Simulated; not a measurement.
# H interstitial in Te$_{2}$W

Computed with an electronic-structure code, DFT PBE+D3(BJ), scalar-relativistic, plane waves, PAW. Settings: 420 eV cutoff, 3×3×2 k-mesh, shifted by half a step, Gaussian smearing of 0.01 eV, collinear spin in charge 0 alone.

Host crystal, relaxed:

```yaml
crystal:
  lattice:
    - [3.49990, 0.00000, 0.00000]
    - [-1.74995, 3.03100, 0.00000]
    - [0.00000, 0.00000, 13.74281]
  atoms:
    - { symbol: Te, position: [0.33333, 0.66667, 0.88284] }
    - { symbol: Te, position: [0.66667, 0.33333, 0.11716] }
    - { symbol: Te, position: [0.66667, 0.33333, 0.38284] }
    - { symbol: Te, position: [0.33333, 0.66667, 0.61716] }
    - { symbol: W, position: [0.33333, 0.66667, 0.25000] }
    - { symbol: W, position: [0.66667, 0.33333, 0.75000] }
```

Supercell of 24 atoms, rows in host cell vectors: 0 -2 0; 2 2 0; 0 0 1. Atoms relax at the host's cell from a start displaced at random by 0.06 Å near the defect, so other minima may exist. The cell is small, so energies carry finite-size errors of tenths of an eV. The host's Kohn–Sham gap is 0.69 eV.

Spin-orbit coupling is left out, which matters for the bands and energies of heavy elements. Starting moments were lost in some runs.

Defect: H interstitial, charge +1.

Command:

```bash
dft run input.yaml --threads 4 --pin off --max-ram 10240MiB --backend cpu --events-out ev --progress --plain --runs-dir out
```

The input:

```yaml
crystal:
  lattice:
    - [3.499898408, -6.062001864, 0.0]
    - [3.499898408, 6.062001864, 0.0]
    - [0.0, 0.0, 13.7428122787]
  atoms:
    - { symbol: Te, position: [0.3320479871, 0.1667045979, 0.8807844728] }
    - { symbol: Te, position: [0.8320464757, 0.1667536049, 0.8807780214] }
    - { symbol: Te, position: [0.3320576426, 0.6667508328, 0.8809275495] }
    - { symbol: Te, position: [0.8320837018, 0.6667527485, 0.8807436415] }
    - { symbol: Te, position: [0.6655206384, 0.3330466278, 0.118904665] }
    - { symbol: Te, position: [0.1711977518, 0.3420078121, 0.1098000363] }
    - { symbol: Te, position: [0.6554994466, 0.83140467, 0.1125906987] }
    - { symbol: Te, position: [0.1698762838, 0.8298321388, 0.1124261729] }
    - { symbol: Te, position: [0.6655333393, 0.3330437495, 0.376428087] }
    - { symbol: Te, position: [0.1676310057, 0.3381220122, 0.3851496815] }
    - { symbol: Te, position: [0.6602435168, 0.8306720761, 0.3848352978] }
    - { symbol: Te, position: [0.1694057725, 0.8299240923, 0.383391701] }
    - { symbol: Te, position: [0.3320635274, 0.1667334396, 0.6150277132] }
    - { symbol: Te, position: [0.8320595103, 0.1667886918, 0.6150335215] }
    - { symbol: Te, position: [0.3320382137, 0.666725032, 0.6148754352] }
    - { symbol: Te, position: [0.8320718446, 0.6667205859, 0.6150607237] }
    - { symbol: W, position: [0.3142251989, 0.1591607992, 0.2485136522] }
    - { symbol: W, position: [0.8385660557, 0.1560127488, 0.2484054406] }
    - { symbol: W, position: [0.3337597949, 0.6635282443, 0.2477230323] }
    - { symbol: W, position: [0.8351680816, 0.68084717, 0.2483019744] }
    - { symbol: W, position: [0.6653371113, 0.3333493913, 0.7479003747] }
    - { symbol: W, position: [0.1657257132, 0.334098911, 0.7478983338] }
    - { symbol: W, position: [0.6646792538, 0.8331202685, 0.7478866437] }
    - { symbol: W, position: [0.165798148, 0.8331082736, 0.7478889674] }
    - { symbol: H, position: [-0.0017622247, -0.0003341925, 0.2478358625] }
  host:
    lattice:
      - [3.499898408, 0.0, 0.0]
      - [-1.749949204, 3.031000932, 0.0]
      - [0.0, 0.0, 13.7428122787]
    atoms:
      - { symbol: Te, position: [0.3333333333, 0.6666666667, 0.8828370351] }
      - { symbol: Te, position: [0.6666666667, 0.3333333333, 0.1171629649] }
      - { symbol: Te, position: [0.6666666667, 0.3333333333, 0.3828370351] }
      - { symbol: Te, position: [0.3333333333, 0.6666666667, 0.6171629649] }
      - { symbol: W, position: [0.3333333333, 0.6666666667, 0.25] }
      - { symbol: W, position: [0.6666666667, 0.3333333333, 0.75] }
total_charge: 1
basis:
  ecutwfc: 420
  xc_grid: 2
kpoints:
  mp_grid: { grid: [3, 3, 2], shift: [0.0, 0.0, 0.5] }
hamiltonian:
  xc: pbe
  dispersion: d3bj
scf:
  occupations: { method: gaussian, width: 0.01 }
output:
  forces: true
  stress: false
  eigenvalues: true
  charged_corrections:
    defect_position: [0.0, 0.0, 0.17857143]
    epsilon: [[20.4108, 0.0, 0.0], [0.0, 20.4108, 0.0], [0.0, 0.0, 11.9836]]
  write_density: true
  write_potential: true
  elf: true
  volumetric_format: npy
relax:
  adjacent_minimum: "off"
  f_tol: 0.025
  max_steps: 45
```

From the output:

```
Warning: RAYON_NUM_THREADS=4 ignored (pool sized by the plan → 4); use --threads N
Crystal: 25 atoms, lattice volume = 583.146 Å³
Basis set: ecut = 420 eV, 11415 PW (Γ), exchange–correlation on 96×96×192 points (8 copies of the dense FFT grid, shifted against one another)
Bands: 221, of which v1, the nominal top of the filled ones, is band 184 counted from 1 (183 counted from 0)
Symmetry: 1 space group operations
Space group: P1 (ITA 1), of the structure as read, at distance tolerance 8.4e-5 Å
k-points: 9 of 18 (time reversal used)
relax step   1: F+E_penalty+E_count = -194801.44210055 eV  Δ(F+E_penalty+E_count) = +0.000e0 eV  max|allowed force component| = 9.082e-1 eV/Å  Δτ_max = 0.0000 Å
relax step   2: F+E_penalty+E_count = -194801.14667423 eV  Δ(F+E_penalty+E_count) = +2.954e-1 eV  max|allowed force component| = 1.442e0 eV/Å  Δτ_max = 0.1927 Å
relax step   3: F+E_penalty+E_count = -194801.57924974 eV  Δ(F+E_penalty+E_count) = -1.371e-1 eV  max|allowed force component| = 2.089e-2 eV/Å  Δτ_max = 0.0874 Å
SCF converged after 7 iterations
Free energy (F): -194801.579250 eV
E sigma→0 (E₀):  -194801.579250 eV
Fermi energy:    13.870912 eV
```

The relaxation gained 0.14 eV in 3 steps. Time: 2.4 min on 4 threads of Oxide Virtual Turin-like Processor (Zen 5), on a shared host, peak memory 2.9 GiB.